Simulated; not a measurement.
RbNbO3 (from a published structure) at its r2SCAN geometry, run in a PAW code at 2 levels of theory. No spin polarisation; the structure comes from an open crystallographic database, the properties from the calculation.

The DDH-PBE0 input:
```yaml
crystal:
  lattice:
    - [3.9816092088, 0.0, 0.0]
    - [0.0, 2.9319787815, 2.9531041728]
    - [0.0, -2.9319787815, 2.9531041728]
  atoms:
    - { symbol: Rb, position: [0.0, -0.0022284671, -0.0022284671] }
    - { symbol: Nb, position: [0.5, 0.5196366749, 0.5196366749] }
    - { symbol: O, position: [0.0, 0.4740586332, 0.4740586332] }
    - { symbol: O, position: [0.5, 0.4841190147, 0.9632141442] }
    - { symbol: O, position: [0.5, 0.9632141442, 0.4841190147] }
  host: atoms
kpoints:
  mp_grid: { grid: [4, 4, 4] }
  band_path:
    path:
      - [0.0, 0.0, 0.0]
      - [0.0, 0.5, 0.5]
      - [0.0, 0.5035640175, 0.4964359825]
      - [0.0, 0.4964359825, -0.4964359825]
      - [0.5, 0.0, 0.0]
      - [0.5, 0.4964359825, -0.4964359825]
      - [0.5, 0.5035640175, 0.4964359825]
      - [0.5, 0.5, 0.5]
      - [0.0, 0.5, 0.0]
    npoints: 1
hamiltonian:
  xc:
    exchange: pbe
    correlation: pbe
    exx: { coeff: inverse_dielectric }
scf:
  occupations: { method: fixed }
  n_extra_bands: 5
output:
  forces: true
  stress: true
  eigenvalues: true
```

Main results, then, where recorded, the levels near the gap in eV from the Fermi energy (columns number the bands from 0), one row a point of the path (Γ, Y, C₀, Σ₀, Z, A₀, E₀, T, S):
```
Crystal: 5 atoms, lattice volume = 68.949 Å³
Symmetry: 4 space group operations
Space group: Amm2 (ITA 38)
```
```
ε∞ on k-mesh 4×4×4 of a primitive cell: xx 5.6324, yy 4.9438, zz 4.4265; 3/Tr ε∞, of that cell with its empty space = 0.19996422388019408
Basis set: ecut = 420 eV, 1341 PW (Γ)
k-points: 21 of 64 (time reversal used)
Exchange kernel: α = 0.2000, full range, Wigner–Seitz truncation, v(0) = 9218.4434 eV·Å³, q-mesh 4×4×4
hybrid outer 1: dexx = +1.423e-2 eV, tail = 1.70e-5 eV
hybrid outer 2: dexx = +4.211e-7 eV, tail = 4.98e-9 eV, Δε = 1.84e-3 eV, ΔF = 1.03e-2 eV/Å
hybrid SCF converged: 2 outer / 13 inner (+2 warm-up)
Free energy (F): -9529.645023 eV
Fermi energy:    7.092655 eV
--- Forces (eV/Å), atoms counted from 1 ---
  atom   1  Rb      0.00000      0.00000      0.00904
  atom   2  Nb      0.00000      0.00000      0.38401
  atom   3  O       0.00000      0.00000      0.03433
  atom   4  O       0.00000      0.22983    -0.21358
  atom   5  O       0.00000    -0.22983    -0.21358
--- Stress (GPa, compression-positive) ---
       -1.002247       0.000000       0.000000
        0.000000      -1.217978       0.000000
        0.000000       0.000000      -0.825908
  P = ⅓ Tr σ = -1.0154 GPa (-10.154 kbar)
```
```tsv
band_17	band_18	band_19	band_20	band_21	band_22
-1.234	-1.049	-0.874	4.077	4.658	4.668
-1.142	-1.007	-0.306	6.086	6.319	6.952
-1.142	-1.008	-0.306	6.086	6.318	6.951
-1.142	-1.008	-0.306	6.086	6.318	6.951
-1.635	-1.503	-1.466	4.701	6.081	6.566
-0.270	-0.048	0.000	6.960	7.065	7.419
-0.270	-0.048	0.000	6.960	7.065	7.419
-0.270	-0.048	0.000	6.960	7.065	7.419
-1.542	-1.419	-0.994	4.432	6.178	6.208
```

With DDH-PBE0 the valence top lies at T and the conduction bottom at Γ, 4.08 eV higher; the smallest vertical gap, at Γ, is 4.95 eV.

PBE0. Against the first input these blocks differ (the band path and keys that only write files left aside):
```yaml
hamiltonian:
  xc: pbe0
```
(crystal.host left out)

```
Basis set: ecut = 420 eV, 1341 PW (Γ)
k-points: 21 of 64 (time reversal used)
Exchange kernel: α = 0.2500, full range, Wigner–Seitz truncation, v(0) = 9218.4434 eV·Å³, q-mesh 4×4×4
hybrid outer 1: dexx = +2.766e-2 eV, tail = 5.00e-5 eV
hybrid outer 2: dexx = +1.369e-6 eV, tail = 1.56e-8 eV, Δε = 4.12e-3 eV, ΔF = 1.57e-2 eV/Å
hybrid outer 3: dexx = +7.258e-10 eV, tail = 4.91e-10 eV, Δε = 7.27e-5 eV, ΔF = 1.71e-4 eV/Å
hybrid SCF converged: 3 outer / 15 inner (+2 warm-up)
Free energy (F): -9530.407680 eV
Fermi energy:    6.791857 eV
--- Forces (eV/Å), atoms counted from 1 ---
  atom   1  Rb      0.00000      0.00000      0.00991
  atom   2  Nb      0.00000      0.00000      0.49280
  atom   3  O       0.00000      0.00000      0.05410
  atom   4  O       0.00000      0.31555    -0.27839
  atom   5  O       0.00000    -0.31555    -0.27839
--- Stress (GPa, compression-positive) ---
       -2.090360       0.000000       0.000000
        0.000000      -2.457372       0.000000
        0.000000       0.000000      -1.930606
  P = ⅓ Tr σ = -2.1594 GPa (-21.594 kbar)
```
```tsv
band_17	band_18	band_19	band_20	band_21	band_22
-1.250	-1.061	-0.887	4.508	5.095	5.105
-1.160	-1.024	-0.309	6.555	6.793	7.440
-1.160	-1.024	-0.309	6.554	6.793	7.440
-1.160	-1.024	-0.309	6.554	6.793	7.440
-1.654	-1.525	-1.484	5.139	6.549	7.043
-0.273	-0.048	0.000	7.452	7.555	7.919
-0.273	-0.048	0.000	7.452	7.555	7.919
-0.273	-0.048	0.000	7.452	7.555	7.919
-1.561	-1.430	-1.007	4.867	6.649	6.677
```

PBE0 gives an indirect gap of 4.51 eV, from T to Γ; the least direct gap is 5.40 eV at Γ. With the atoms held, the mean pressure is -2.2 GPa (compression positive). (The program warns that its thresholds are loose for a hybrid's stress.)

Totals of different functionals can't be compared.

The runs are scalar-relativistic, without spin-orbit coupling.

The meshes of the hybrids are coarse, so their gaps aren't converged to the digits shown.
